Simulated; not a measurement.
Ac under changes of volume

One of the cells (38.201 Å³/atom); the others are scaled copies at fixed shape and fractional positions:

```
Ac
1.0
     0.00000    2.67309    2.67309
     2.67309    0.00000    2.67309
     2.67309    2.67309    0.00000
Ac
1
Direct
  0.00000 0.00000 0.00000
```

| Item | Value |
| --- | --- |
| Program | unnamed code |
| Functional | PBE |
| Dispersion | D3(BJ) |
| Potentials or basis | built-in PAW earlier set |
| Cutoff | 590 eV (not typed: the program's choice for these potentials) |
| k mesh | 9 × 9 × 9 |
| Occupations | fermi-dirac, width 0.05 eV |
| Spin | spin-orbit coupling, no magnetisation |

| volume (Å³/atom) | energy over the lowest point (meV/atom) | pressure (GPa) |
| --- | --- | --- |
| 35.953 | 0.00 | -0.1 |
| 36.702 | 2.47 | -0.7 |
| 37.451 | ? | ? |
| 38.201 | 15.09 | -1.7 |
| 38.950 | 24.44 | -2.2 |
| 39.699 | 35.61 | -2.6 |

Problem. What does the run at 37.451 Å³/atom give?

Solution. Energy over the lowest point 7.67 meV/atom; pressure -1.3 GPa.

Worked out: A Birch-Murnaghan fit of order 3 (a polynomial in V^(-2/3)) to the other rows has its minimum at 35.70 Å³/atom, just outside them, with B0 = V·E''(V) = 33 GPa and B' = 5.7. It gives 7.62 meV/atom at 37.451 Å³/atom, against the run's 7.67, and -dE/dV = -1.4 GPa, against -1.3.

Energies are extrapolated to zero smearing.

Caveats: pairwise dispersion overbinds metals, which lowers pressure and volume.

Cost: 6 timed runs behind this (PBE+D3(BJ) single point with spin-orbit coupling) took 5.2 to 9 s of wall time each (median 8 s), on 2 threads of Intel Xeon Platinum 8488C (Sapphire Rapids). Launch command: `dft run input.yaml --threads 2 --pin off --max-ram 5120MiB --backend cpu --events-out ev --progress --plain --runs-dir out`. The hosts were shared, and the program was a development build.
